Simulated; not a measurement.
## Eu2O3: the effect of fixed moment

Eu2O3:

```xyz
5
Lattice="3.7883 0.0000 0.0000 -1.8941 3.2808 0.0000 0.0000 0.0000 5.8208" Properties=species:S:1:pos:R:3 pbc="T T T"
Eu    0.0000    2.1872    1.4112
Eu    1.8941    1.0936    4.4096
O     0.0000    2.1872    3.7900
O     1.8941    1.0936    2.0309
O     0.0000    0.0000    0.0000
```

Measurements of this composition are mostly on another form, of space group No. 206.

Alike in all runs:

| Quantity | Value |
| --- | --- |
| Program | unnamed code |
| Task | single point |
| Functional | PBEsol |
| Potentials or basis | built-in PAW |
| Cutoff | 420 eV (not typed: the program's choice for these potentials) |
| k mesh | 7 × 7 × 4 |
| Occupations | fermi-dirac, width 0.05 eV |

Problem. One run gave: energy over the lowest run 913.9 meV/atom; pressure -7.1 GPa; largest force 0.46 eV/Å. Which fixed moment did it use?
A. 7
B. 17.5
C. 0
D. 10.5
E. 14

Solution. A.

| fixed moment | spin | starting moments | energy over the lowest run (meV/atom) | pressure (GPa) | largest force (eV/Å) |
| --- | --- | --- | --- | --- | --- |
| 0 | collinear spin, program default start | - | 2059.4 | -12.2 | 0.67 |
| 3.5 | collinear spin, ferromagnetic start | [1.75, 1.75, 0.0, 0.0, 0.0] μB | 1249.8 | -7.4 | 0.35 |
| 7 | collinear spin, ferromagnetic start | [3.5, 3.5, 0.0, 0.0, 0.0] μB | 913.9 | -7.1 | 0.46 |
| 10.5 | collinear spin, ferromagnetic start | [5.25, 5.25, 0.0, 0.0, 0.0] μB | 81.1 | -6.2 | 0.36 |
| 14 | collinear spin, ferromagnetic start | [7.0, 7.0, 0.0, 0.0, 0.0] μB | 0.0 | 4.0 | 0.21 |
| 17.5 | collinear spin, ferromagnetic start | [8.75, 8.75, 0.0, 0.0, 0.0] μB | 1738.3 | 17.4 | 0.81 |
| 21 | collinear spin, ferromagnetic start | [10.5, 10.5, 0.0, 0.0, 0.0] μB | 4426.3 | 32.8 | 2.53 |
| 28 | collinear spin, ferromagnetic start | [14.0, 14.0, 0.0, 0.0, 0.0] μB | 11883.6 | 72.4 | 2.52 |

Caveats: the total moment is fixed, so each spin has its own Fermi level; the PAW data sets come from PBE, with cores solved anew for the run's functional, which leaves a small shift of forces and pressure; the thresholds are loose for stress; the pressure on the cell as given is tens of GPa (some runs); forces of over 1 eV/Å show positions far from the minimum, so gaps and moduli don't describe the material at rest (some runs).

Run times: 8 timed runs behind this (PBEsol single point; inputs of 5 atoms) took 12 to 27 s of wall time each (median 18 s), on 2 threads of Arm Neoverse N1. Launch command: `dft run input.yaml --threads 2 --pin off --max-ram 5632MiB --backend cpu --events-out ev --progress --plain --runs-dir out`. The hosts were shared, and the program was a development build.
